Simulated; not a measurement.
Mechanical response of CsCl (Pm-3m)

```yaml
crystal:
  lattice:
    - [4.14018, 0.00000, 0.00000]
    - [0.00000, 4.14018, 0.00000]
    - [0.00000, 0.00000, 4.14018]
  atoms:
    - { symbol: Cs, position: [0.00000, 0.00000, 0.00000] }
    - { symbol: Cl, position: [0.50000, 0.50000, 0.50000] }
```

Computed, not measured; unless marked otherwise by r²SCAN, all-electron LAPW, scalar-relativistic. k mesh 6×6×6, fixed occupations, basis error target 1 meV/atom. The cell was relaxed by PAW under this functional.

The cell is cubic and carries a residual pressure of 0.00 GPa at this level. Each strain component that symmetry leaves independent is applied at ±0.005 and ±0.01, the ions relax wherever a strain frees them, and the stress (tension positive, GPa) is read. Shears are engineering strains, γ = 2ε.

```
strain    size      σxx      σyy      σzz      σyz     σxz     σxy
    xx   -0.01  -0.3828  -0.0966  -0.0966   0.0000  0.0000  0.0000
    xx  -0.005  -0.1906  -0.0488  -0.0488   0.0000  0.0000  0.0000
    xx  +0.005   0.1801   0.0406   0.0406   0.0000  0.0000  0.0000
    xx   +0.01   0.3591   0.0824   0.0824   0.0000  0.0000  0.0000
    yz   -0.01  -0.0066  -0.0060  -0.0060  -0.0906  0.0000  0.0000
    yz  -0.005  -0.0040  -0.0038  -0.0038  -0.0453  0.0000  0.0000
    yz  +0.005  -0.0040  -0.0038  -0.0038   0.0453  0.0000  0.0000
    yz   +0.01  -0.0066  -0.0060  -0.0060   0.0906  0.0000  0.0000
```

The slope is [8(σ(+δ) − σ(−δ)) − (σ(+2δ) − σ(−2δ))]/(12δ), and the program imposes the crystal's symmetry on the matrix.

Q: What are the independent elastic constants?

A: C11 = 37.1, C12 = 8.9, C44 = 9.1 GPa.

Q: Do they meet the Born conditions?

A: C11 − C12 = 28.1, C11 + 2C12 = 55.0 and C44 = 9.1 GPa must all be positive, so the crystal is elastically stable; that says nothing yet of its phonons.

Q: What moduli does a random aggregate of grains have?

A: B = (C11 + 2C12)/3 = 18.3 GPa. G_V = (C11 − C12 + 3C44)/5 = 11.1 and G_R = 5(C11 − C12)C44/(4C44 + 3(C11 − C12)) = 10.6, so G_H = 10.8 GPa. Then E = 9BG/(3B + G) = 27.1 GPa, ν = (3B − 2G)/(6B + 2G) = 0.253 and B/G = 1.69, on the brittle side of Pugh's 1.75 (a rule of thumb, made for metals; it doesn't predict ductility here).

Q: With the density of 3.939 g/cm³, how fast does sound travel, and what Debye temperature follows?

A: 

```json
{"direction": "[100]", "slow (m/s)": "1516", "middle (m/s)": "1516", "fast (m/s)": "3067"}
{"direction": "[110]", "slow (m/s)": "1516", "middle (m/s)": "1889", "fast (m/s)": "2853"}
{"direction": "[111]", "slow (m/s)": "1774", "middle (m/s)": "1774", "fast (m/s)": "2778"}
```

The mean of v⁻³ over directions and branches gives v_m = 1832 m/s and θ_D = (ħ/k_B) v_m (6π²n)^(1/3) = 166 K, n being atoms per volume. Young's modulus spans 23 to 34 GPa over directions, and the universal anisotropy index is 0.24.

Q: How far do the constants move if PAW replaces LAPW in the same cell?

A: 

```json
{"constant": "C11", "LAPW (GPa)": "37.1", "PAW (GPa)": "37.0", "difference": "-0.1"}
{"constant": "C12", "LAPW (GPa)": "8.9", "PAW (GPa)": "9.0", "difference": "0.1"}
{"constant": "C44", "LAPW (GPa)": "9.1", "PAW (GPa)": "9.0", "difference": "-0.1"}
```

Q: What happens at 30 GPa (cell relaxed there)?

A: The volume falls to 0.6169 of its value, and C11 = 165.0, C12 = 119.6, C44 = 89.4 GPa (slopes of the stress), in this structure whether or not another phase takes over.

Caveats: the frozen-core PAW files of the compared runs were fitted under PBE, their cores solved anew for this functional.

Timing: 3 timed runs behind this (r2SCAN elastic-constant; inputs of 2 atoms) took 40 to 71 s of wall time each, on one thread of Arm Neoverse V2. Launch command: `dft run input.yaml --threads 1 --pin off --max-ram 2560MiB --backend cpu --events-out ev --progress --plain --runs-dir out`. The hosts were shared with other jobs. The program was a development build.
